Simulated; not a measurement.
# SnP: what the functional changes, part 2 of 2

How much do pressure and electronic structure of SnP hang on the functional? The cell is held and solved under LDA, PBEsol, r²SCAN. Some runs scale the volume too.

Several functionals; a database cell (COD). Earlier steps stand in the parts before.

### Step 6. PBEsol, LAPW

input.yaml reads:

```yaml
crystal:
  lattice:
    - [-1.9155, 1.9155, 2.9815]
    - [1.9155, -1.9155, 2.9815]
    - [1.9155, 1.9155, -2.9815]
  atoms:
    - { symbol: Sn, position: [0.0, 0.0, 0.0] }
    - { symbol: P, position: [0.428, 0.428, 0.0] }
kpoints:
  mp_grid: { grid: [13, 13, 13] }
  band_path:
    path:
      - [0.0, 0.0, 0.0]
      - [0.0, 0.0, 0.5]
      - [0.25, 0.25, 0.25]
      - [0.0, 0.5, 0.0]
      - [0.0, 0.0, 0.0]
      - [0.5, 0.5, -0.5]
      - [0.3531893066, 0.6468106934, -0.3531893066]
      - [-0.3531893066, 0.3531893066, 0.3531893066]
      - [0.0, 0.0, 0.0]
    npoints: 5
scf:
  occupations: { method: fermi_dirac, width: 0.05 }
hamiltonian:
  xc: pbesol
  pseudopotentials: { kind: all_electron, lapw: { basis_error: 0.0005 } }
output:
  forces: true
  stress: true
  eigenvalues: true
```

Run with:

```bash
$ dft run input.yaml --threads 1 --pin off --max-ram 2048MiB --backend cpu --events-out ev --progress --plain --runs-dir out
```

Standard output (excerpt; [...] marks lines left out):

```text
LAPW: plane waves up to 8.281 Å⁻¹, error target 5.0e-4 eV per atom; small_component_spin mean_spin; P in spheres of 1.119 Å, 13 of its electrons in bands, Dirac shells []; Sn in spheres of 1.433 Å, 22 of its electrons in bands, Dirac shells []
[...]
Pseudopotentials: kind: all_electron
Pseudopotential: Sn, LAPW, valence charge 22, Koelling and Harmon's equation, gaussian nucleus
Pseudopotential: P, LAPW, valence charge 13, Koelling and Harmon's equation, gaussian nucleus
Functional definition: PBEsol
[...]
Crystal: 2 atoms, lattice volume = 43.758 Å³
Basis set: ecut = 261.2773208723259 eV, 435 PW (Γ), exchange–correlation at level 2
Bands: 22, of which v1, the nominal top of the filled ones, is band 18 counted from 1 (17 counted from 0)
Symmetry: 8 space group operations
Space group: I4mm (ITA 107), of the structure as read, at distance tolerance 3.5e-5 Å
[...]
the basis was enlarged: its passes take 170.4 KiB over the memory plan, 1 of 1 planned eigensolver slots
[...]
SCF iter   9: F=-177308.482572 eV  HF=-177308.482572 eV  |F-HF|=3.93e-8  |Δ(HF+E_count)|=   7.73e-8  Δρ=7.61e-6  dr2=3.51e-8  ethr=9.09e-10  ⟨swp⟩=2.0  Hψ=11689  notcnv=0
[...]
NSCF: frozen V_eff on 41 k-points
SCF converged after 9 iterations
Free energy (F): -177308.482572 eV
[...]
E sigma→0 (E₀):  -177308.480708 eV
Entropy (-TS):   -0.003729 eV (-1.865 meV/atom)
Fermi energy:    12.195650 eV
[...]
--- Forces (eV/Å), atoms counted from 1 ---
  atom   1  Sn    -0.00000000    -0.00000000    -0.37163970
  atom   2  P      0.00000000     0.00000000     0.37163356
[...]
--- Stress (GPa, compression-positive) ---
       -1.186427       0.000000      -0.000000
        0.000000      -1.186427       0.000000
       -0.000000       0.000000       2.239297
  P = ⅓ Tr σ = -0.0445 GPa (-0.445 kbar)
--- Band table (eV; the first three rows and the last of 196) ---
[... band rows left out ...]
[...]
```

Run time: 83 s. Hardware: 1 thread of Arm Neoverse V1, shared host.

This run gives: pressure -0.04 GPa; no gap; largest force 0.372 eV/Å.

### Step 7. PBEsol, PAW

Changes to input.yaml since step 6:

```diff
@@ -26,3 +26,3 @@
   xc: pbesol
-  pseudopotentials: { kind: all_electron, lapw: { basis_error: 0.0005 } }
+  pseudopotentials: { kind: paw }
 output:
@@ -31 +31,2 @@
   eigenvalues: true
+  efg: { contact_densities: true }
```

Run with:

```bash
$ dft run input.yaml --threads 1 --pin off --max-ram 2048MiB --backend cpu --events-out ev --progress --plain --runs-dir out
```

Standard output (excerpt; [...] marks lines left out):

```text
Sn: output.efg is read without spin–orbit coupling, which moves field gradients at and beside such atoms by some per cent and up to a factor of two; PAW files take it under magnetization.noncollinear and magnetization.spin_orbit
[...]
[... 4 set-up lines as earlier in the session ...]
[...]
Crystal: 2 atoms, lattice volume = 43.758 Å³
Basis set: ecut = 420 eV, 869 PW (Γ), exchange–correlation on 54×54×54 points (8 copies of the dense FFT grid, shifted against one another)
Bands: 14, of which v1, the nominal top of the filled ones, is band 10 counted from 1 (9 counted from 0)
[... 2 set-up lines as earlier in the session ...]
[...]
--- Forces (eV/Å), atoms counted from 1 ---
  atom   1  Sn    -0.00000000    -0.00000000    -0.37343454
  atom   2  P      0.00000000     0.00000000     0.37342687
[...]
--- Stress (GPa, compression-positive) ---
       -1.189496       0.000000      -0.000000
        0.000000      -1.189496      -0.000000
       -0.000000      -0.000000       2.252355
  P = ⅓ Tr σ = -0.0422 GPa (-0.422 kbar)
--- PAW observables at the nuclei: V_zz in 10²¹ V/m², potentials from the cell's mean, atoms counted from 1 ---
  atom   1  Sn V_zz =    -5.679880   η = 0.0000   by run symmetry: allowed
            electrostatic potential = -8172.927661 V   contact ρ = 1234608.537032 e/Å³
  atom   2  P  V_zz =    -2.112985   η = 0.0000   by run symmetry: allowed
            electrostatic potential = -1497.309252 V   contact ρ = 15967.513440 e/Å³
--- Band table (eV; the first three rows and the last of 196) ---
  k-point 0: bands = ["-11.5595", "-11.5476", "-11.5384", "-11.5234", "-11.5234", "-3.2902", "8.1043", "8.4902", "8.4902", "8.8234", "14.0896", "14.5196", "14.5196", "15.1726"]
[...]
```

Wall time 21 s (1 thread of Arm Neoverse V1, shared host).

Result: pressure -0.04 GPa; no gap; largest force 0.373 eV/Å; Vzz Sn1 -5.68 (η = 0.00), P2 -2.11 (η = 0.00) (10²¹ V/m²).

### Step 8. r²SCAN, LAPW

Changes to input.yaml since step 7:

```diff
@@ -25,4 +25,4 @@
 hamiltonian:
-  xc: pbesol
-  pseudopotentials: { kind: paw }
+  xc: r2scan
+  pseudopotentials: { kind: all_electron, lapw: { basis_error: 0.0005 } }
 output:
@@ -31,2 +31 @@
   eigenvalues: true
-  efg: { contact_densities: true }
```

Run with:

```bash
$ dft run input.yaml --threads 1 --pin off --max-ram 2048MiB --backend cpu --events-out ev --progress --plain --runs-dir out
```

Standard output (excerpt; [...] marks lines left out):

```text
LAPW: plane waves up to 8.278 Å⁻¹, error target 5.0e-4 eV per atom; small_component_spin mean_spin; P in spheres of 1.119 Å, 13 of its electrons in bands, Dirac shells []; Sn in spheres of 1.433 Å, 22 of its electrons in bands, Dirac shells []
[...]
[... 3 set-up lines as earlier in the session ...]
Functional definition: r2SCAN
[...]
Crystal: 2 atoms, lattice volume = 43.758 Å³
Basis set: ecut = 261.05870711392663 eV, 435 PW (Γ), exchange–correlation at level 3
Bands: 22, of which v1, the nominal top of the filled ones, is band 18 counted from 1 (17 counted from 0)
[... 2 set-up lines as earlier in the session ...]
[...]
the basis was enlarged: its passes take 1.8 MiB over the memory plan, 1 of 1 planned eigensolver slots
[...]
SCF iter   9: F=-177425.497773 eV  HF=-177425.497773 eV  |F-HF|=3.09e-8  |Δ(HF+E_count)|=   2.09e-8  Δρ=7.77e-6  dr2=3.81e-8  dr2_τ=3.12e-8  ethr=8.03e-10  ⟨swp⟩=2.1  Hψ=11703  notcnv=0
[...]
NSCF: frozen V_eff on 41 k-points
SCF converged after 9 iterations
Free energy (F): -177425.497773 eV
[...]
E sigma→0 (E₀):  -177425.496034 eV
Entropy (-TS):   -0.003477 eV (-1.738 meV/atom)
Fermi energy:    12.352903 eV
[...]
--- Forces (eV/Å), atoms counted from 1 ---
  atom   1  Sn    -0.00000000    -0.00000000    -0.29691609
  atom   2  P      0.00000000    -0.00000000     0.29689318
[...]
--- Stress (GPa, compression-positive) ---
        0.440774       0.000000      -0.000000
        0.000000       0.440774      -0.000000
       -0.000000      -0.000000       4.000167
  P = ⅓ Tr σ = 1.6272 GPa (16.272 kbar)
--- Band table (eV; the first three rows and the last of 196) ---
[... band rows left out ...]
[...]
```

Run time: 91 s. Hardware: 1 thread of Arm Neoverse V1, shared host.

This run gives: pressure 1.63 GPa; no gap; largest force 0.297 eV/Å.

### Step 9. r²SCAN, PAW

Changes to input.yaml since step 8:

```diff
@@ -26,3 +26,3 @@
   xc: r2scan
-  pseudopotentials: { kind: all_electron, lapw: { basis_error: 0.0005 } }
+  pseudopotentials: { kind: paw }
 output:
@@ -31 +31,6 @@
   eigenvalues: true
+  efg: { contact_densities: true }
+  write_density: true
+  write_potential: true
+  elf: true
+  volumetric_format: npy
```

Run with:

```bash
$ dft run input.yaml --threads 1 --pin off --max-ram 2048MiB --backend cpu --events-out ev --progress --plain --runs-dir out
```

Standard output (excerpt; [...] marks lines left out):

```text
Sn: output.efg is read without spin–orbit coupling, which moves field gradients at and beside such atoms by some per cent and up to a factor of two; PAW files take it under magnetization.noncollinear and magnetization.spin_orbit
[...]
[... 1 set-up line as earlier in the session ...]
Pseudopotential: Sn, paw, valence charge 14, recommended cutoff 500 eV (meta_gga)
Pseudopotential: P, paw, valence charge 5, recommended cutoff 500 eV (meta_gga)
[... 1 set-up line as earlier in the session ...]
[...]
Crystal: 2 atoms, lattice volume = 43.758 Å³
Basis set: ecut = 500 eV, 1095 PW (Γ), exchange–correlation on 120×120×120 points (64 copies of the dense FFT grid, shifted against one another)
Bands: 14, of which v1, the nominal top of the filled ones, is band 10 counted from 1 (9 counted from 0)
[... 2 set-up lines as earlier in the session ...]
[...]
--- Forces (eV/Å), atoms counted from 1 ---
  atom   1  Sn    -0.00000000     0.00000000    -0.29762009
  atom   2  P      0.00000000     0.00000000     0.29765269
[...]
--- Stress (GPa, compression-positive) ---
        0.438125      -0.000000      -0.000000
       -0.000000       0.438125      -0.000000
       -0.000000       0.000000       4.009803
  P = ⅓ Tr σ = 1.6287 GPa (16.287 kbar)
--- PAW observables at the nuclei: V_zz in 10²¹ V/m², potentials from the cell's mean, atoms counted from 1 ---
  atom   1  Sn V_zz =    -5.815020   η = 0.0000   by run symmetry: allowed
            electrostatic potential = -8173.367133 V   contact ρ = 1235605.001719 e/Å³
  atom   2  P  V_zz =    -2.248480   η = 0.0000   by run symmetry: allowed
            electrostatic potential = -1497.181900 V   contact ρ = 15998.794917 e/Å³
--- Band table (eV; the first three rows and the last of 196) ---
  k-point 0: bands = ["-12.3518", "-12.3367", "-12.3284", "-12.3127", "-12.3127", "-3.8447", "8.3896", "8.3896", "8.4184", "8.7496", "14.4251", "14.9060", "14.9060", "15.6530"]
[...]
```

It took 41 s on 1 thread of Arm Neoverse V1, shared host.

Read from it: pressure 1.63 GPa; no gap; largest force 0.298 eV/Å; Vzz Sn1 -5.82 (η = 0.00), P2 -2.25 (η = 0.00) (10²¹ V/m²).

### Step 10. Functionals side by side

| run | pressure (GPa) | largest force (eV/Å) | Vzz Sn1 (10²¹ V/m²) | Vzz P2 (10²¹ V/m²) | SCF cycles, all passes |
| --- | --- | --- | --- | --- | --- |
| LDA, LAPW | -1.60 | 0.308 | – | – | 9 |
| LDA, PAW | -1.61 | 0.309 | -5.93 | -2.17 | 7 |
| LDA, LAPW, volume × 1.04 | -4.23 | 0.181 | – | – | 9 |
| LDA, PAW, volume × 1.04 | -4.24 | 0.182 | -5.93 | -2.27 | 7 |
| PBEsol, LAPW | -0.04 | 0.372 | – | – | 9 |
| PBEsol, PAW | -0.04 | 0.373 | -5.68 | -2.11 | 7 |
| r²SCAN, LAPW | 1.63 | 0.297 | – | – | 9 |
| r²SCAN, PAW | 1.63 | 0.298 | -5.82 | -2.25 | 6 |

### Step 11. Summary of results

This closing draws on all 2 parts.

| quantity | value |
| --- | --- |
| pressure, LDA (LAPW) | -1.60 GPa |
| pressure, PBEsol (LAPW) | -0.04 GPa |
| pressure, r²SCAN (LAPW) | 1.63 GPa |
| pressure, LDA, LAPW, volume × 1.04 | -4.23 GPa |

LAPW pressures run LDA (-1.6 GPa) < PBEsol (0.0 GPa) < r²SCAN (1.6 GPa); a lower pressure means a smaller equilibrium volume. Over the pairs set side by side here (LDA, LDA, PBEsol, r²SCAN), PAW stays within 0.01 GPa of LAPW.
